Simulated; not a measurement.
A series in volume per atom on GdS

Results calculated with an electronic-structure code, not measured. Periodic Kohn-Sham DFT of a crystal at fixed atoms; pressure and stress are positive in compression; the energy is the free energy less that of spherical unpolarised free atoms; site moments are those in the method's own spheres, positive along +z.

Cell of the first row (space group Fm-3m, No. 225):
```
cell vectors (Å)
   0.0000     2.7482     2.7482
   2.7482     0.0000     2.7482
   2.7482     2.7482     0.0000
atoms (fractions of the cell vectors)
Gd  0.00000  0.00000  0.00000
S   0.50000  0.50000  0.50000
```

Settings of every row: method all-electron LAPW; functional PBEsol; relativity scalar; k mesh 10x10x10; filling fermi-dirac; smearing width 0.05 eV; basis error target 0.25 meV/atom; nucleus gaussian.

Atom:
```csv
element,start moment (bohr magneton)
Gd,7
S,0
```

Limits: no spin-orbit coupling on heavy atoms; open f shell, the state may not be the lowest; the cell comes from a prototype or a list of computed structures and needn't be the stable phase; with one magnetic atom in the cell only parallel moments are possible.

```csv
row,volume per atom (Å³),pressure (GPa),energy less free atoms (eV/atom)
1,20.756,1.454,-11.6017
2,21.302,-0.986,-11.6024
3,21.849,-3.098,-11.5954
4,22.395,?,?
5,22.941,-6.508,-11.562
```

Cell moment is 6.75 bohr magneton in every row.

Question: what pressure and energy less free atoms should row 4 give?

Worked fit of pressure. Take u = (V_r/V)^(2/3) − 1 with V_r = 21.575 Å³ an atom, which is twice the finite (Eulerian) strain; such expansions in the strain, on which the Birch-Murnaghan equation of state is built, carry the rest volume and the bulk modulus. The shown rows have u = 0.02614, 0.00853, -0.00838, -0.0401. Least squares give pressure = −2.0774 + 125.339 × u + 370.74 × u² GPa; a straight line predicts inner rows, each left out in turn, worse (root mean square 0.25 against 0.0096 GPa). The rows lie off it by 0.002, -0.005, 0.004, -0.001 (root mean square 0.0034 GPa). The withheld row has u = -0.02456, so the fit gives −2.0774 + 125.339 × (-0.02456) + 370.74 × (-0.02456)² = -4.932 GPa.

The calculation gave -4.927 GPa. The fit lies 0.005 GPa (0.063 % of the column's range) below it; its largest miss of a shown row is 0.005 GPa.

Worked fit of energy less free atoms. Take u = (V_r/V)^(2/3) − 1 with V_r = 21.575 Å³ an atom, which is twice the finite (Eulerian) strain; such expansions in the strain, on which the Birch-Murnaghan equation of state is built, carry the rest volume and the bulk modulus. The shown rows have u = 0.02614, 0.00853, -0.00838, -0.0401. Least squares give energy less free atoms = −11.59981 − 0.4159 × u + 13.141 × u² eV/atom; a straight line predicts inner rows, each left out in turn, worse (root mean square 0.009 against 7.8e-07 eV/atom). All shown rows lie on it to the printed digit. The withheld row has u = -0.02456, so the fit gives −11.59981 − 0.4159 × (-0.02456) + 13.141 × (-0.02456)² = -11.5817 eV/atom.

The calculation gave -11.5816 eV/atom. The fit lies 0.0001 eV/atom (0.25 % of the column's range) below it, one unit of the last digit.

Cost: 5 timed runs behind this (inputs of 2 atoms) took 40 to 71 s of wall time each (median 50 s), on one thread (processor not recorded). The program was a development build.
